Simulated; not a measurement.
# MnN: enthalpy under pressure, worked through

Theory: DFT PBEsol, scalar-relativistic, plane waves, PAW. Settings: 420 eV cutoff, 18×18×18 k-mesh, Gaussian smearing of 0.10 eV, no spin polarisation.

Starting point, cell and atoms relaxed:

```xyz
2
Lattice="0.0000 2.1012 2.1012 2.1012 0.0000 2.1012 2.1012 2.1012 0.0000" Properties=species:S:1:pos:R:3 pbc="T T T"
Mn    0.0000    0.0000    0.0000
N     1.0506    1.0506    1.0506
```

Cell and atoms were relaxed at each target pressure within the start's symmetry (F-43m), at zero temperature; other phases can be more stable under pressure. H = E + PV with P the target; E is the free energy at the smearing used, whose derivative the pressure is, per atom and counted from zero pressure. Spin polarisation was left out, and a magnetic state may lie lower.

```tsv
P (GPa)	V (Å³/atom)	E − E0 (meV)	H − H0 (meV)
0	9.277	0.0	0.0
1	9.244	0.1	57.8
4	9.155	1.5	230.1
12	8.934	12.5	681.6
25	8.629	47.5	1393.9
50	8.157	156.4	2701.8
90	7.597	397.4	4664.6
```

Task: Thermodynamics gives dH/dP = V along a relaxed path. Integrate V over P by the trapezoid rule and compare with the computed enthalpies.

Result: With 1 eV/Å³ = 160.22 GPa, each step adds the mean volume times ΔP / 160.22:
| P (GPa) | ∫V dP (meV) | H − H0 (meV) | difference (meV) |
| --- | --- | --- | --- |
| 1 | 57.8 | 57.8 | 0.0 |
| 4 | 230.1 | 230.1 | 0.0 |
| 12 | 681.7 | 681.6 | 0.0 |
| 25 | 1394.2 | 1393.9 | 0.3 |
| 50 | 2703.8 | 2701.8 | 1.9 |
| 90 | 4670.2 | 4664.6 | 5.6 |

V(P) curves upward, so the trapezoid rule runs high; integrating a smooth curve through the same points puts that excess at about 6.0 meV at 90 GPa, against the 5.6 meV found.

Task: At 90 GPa, how much of the enthalpy change is stored energy and how much is the PV term?

Result: E rises by 397 meV/atom and PV is 90 × 7.597 / 160.22 = 4267 meV/atom, so PV makes 91 % of ΔH. So between rival structures at high pressure a small difference in volume can outweigh the difference in energy: 1 % of this volume is worth 42.7 meV/atom at this pressure.

Task: What bulk modulus do the lowest pressures give?

Result: From the pressures that the runs reached, -1.02 GPa (9.309 Å³) and 1.05 GPa (9.244 Å³), B = −ΔP/Δln V = 2.07 / 0.0070 = 297 GPa, a mean over that range.

Timing: 8 of the runs behind this (inputs of 2 atoms) took 13 to 47 s of wall time each (median 35 s), on 1 to 2 threads of AMD EPYC 9R14 (Zen 4), where recorded. Of these: PBEsol cell relaxation, 13 s on 2 threads. Some hosts were shared, so the times are rough. The program was a development build.
